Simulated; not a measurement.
# TiO₂: stiffness from a series of strains

```yaml
crystal:
  lattice:
    - [-1.89250, 1.89250, 4.75700]
    - [1.89250, -1.89250, 4.75700]
    - [1.89250, 1.89250, -4.75700]
  atoms:
    - { symbol: Ti, position: [0.00000, 0.00000, 0.00000] }
    - { symbol: Ti, position: [0.75000, 0.25000, 0.50000] }
    - { symbol: O, position: [0.20660, 0.20660, 0.00000] }
    - { symbol: O, position: [0.95660, 0.45660, 0.50000] }
    - { symbol: O, position: [0.54340, 0.04340, 0.50000] }
    - { symbol: O, position: [0.79340, 0.79340, 0.00000] }
```

Atom numbers follow the list: Ti1, Ti2, O3, O4, O5, O6.

The cell comes from COD entry 9009086, which wasn't checked; take it as a given geometry.

Method: DFT, PBE, all-electron LAPW, scalar-relativistic.

The runs use a Γ-centred 13×13×13 k mesh, Fermi–Dirac smearing of 0.08 eV, basis error target 1 meV/atom, no spin polarisation.

The strain is applied along the Cartesian axes of the cell as listed (the other components stay zero). Fractional coordinates are held (clamped ions).

σ is the change of stress from the unstrained cell, whose pressure is 5.95 GPa (positive in compression); in σ tension is positive, so slopes are stress–strain coefficients at that pressure.

Only quantities that a quadratic follows smoothly over the whole series are listed; rougher ones are left out.

```tsv
εzz	σzz (GPa)	σxx (GPa)
-0.0300	-15.71	-4.79
-0.0200	-9.90	-3.13
-0.0100	-4.68	-1.53
0.0000	0.00	0.00
0.0200	7.95	2.89
0.0300	11.31	4.24
```

Problem. Fit the series and read off the stiffness at zero strain.

Solution. Least-squares fits y = p0 + p1 x + p2 x² to the rows give σzz (GPa): p1 = 449, p2 = -2500; σxx (GPa): p1 = 150, p2 = -310. So C33 = 449 GPa and C13 = 150 GPa, for these axes.

Problem. One run, at εzz = 0.0100, is withheld. Predict its row.

Solution. The fits give 4.26, 1.48; the run gave 4.20, 1.47.

Run times: 7 timed runs behind this (inputs of 6 atoms) needed 73 s to 3.2 min of wall time each (median 80 s), on 2 threads of Arm Neoverse V2 or Intel Xeon 6975P-C (Granite Rapids). Launch command: `dft run input.yaml --threads 2 --pin off --max-ram 6144MiB --backend cpu --events-out ev --progress --plain --runs-dir out`. The hosts were shared, so the times are rough. The program was a development build.
